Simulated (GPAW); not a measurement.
## SiC (Moissanite 3C): single point with PBE

**What was measured.**

“Insight into the structural, elastic and electronic properties of a new orthorhombic 6O-SiC polytype”, 2020, pmc:7200658 quotes, for a bulk crystal of SiC: band gap 2.4 eV (indirect).

Crystal: SiC (Moissanite 3C).

```
Si C
1.0
     0.00000    2.17900    2.17900
     2.17900    0.00000    2.17900
     2.17900    2.17900    0.00000
Si C
1 1
Direct
  0.00000 0.00000 0.00000
  0.75000 0.75000 0.75000
```

```
Program             : GPAW 26.7.0
Task                : single point
Functional          : PBE
Potentials or basis : GPAW PAW data sets (gpaw-data 1.2.1)
Cutoff              : 800 eV
Basis               : pw
k mesh              : 10 × 10 × 10
Occupations         : gaussian, width 0.03 eV
Spin                : no spin polarisation
```

- Pressure: 4.5 GPa
- Band gap on the k mesh: 1.35 eV, indirect (least direct gap 4.54 eV)

Levels at points of the mesh, in eV from the valence-band top:
```csv
k point,band 1,band 2,band 3,band 4,band 5,band 6,band 7
"(0.00, 0.00, 0.00)",-15.41,0.00,0.00,0.00,6.26,7.30,7.30
"(0.50, 0.50, 0.00)",-10.40,-7.80,-3.19,-3.19,1.35,4.31,14.03
"(0.50, 0.50, 0.50)",-11.85,-8.55,-1.05,-1.05,5.43,7.22,7.22
```

Wall time 9.7 s on 1 thread of Intel(R) Xeon(R) Platinum 8488C (Sapphire Rapids), with other jobs on the host, peak memory 0.15 GiB.

Against the measured gap of SiC, 2.4 eV (indirect; quoted in “Insight into the structural, elastic and electronic properties of a new orthorhombic 6O-SiC polytype”, 2020, pmc:7200658), the calculated 1.35 eV is off by -1.05 eV. The value is that of PBE on a finite k mesh, which can miss the band edges, without temperature or zero-point motion. Semilocal functionals fall short of measured gaps as a rule.
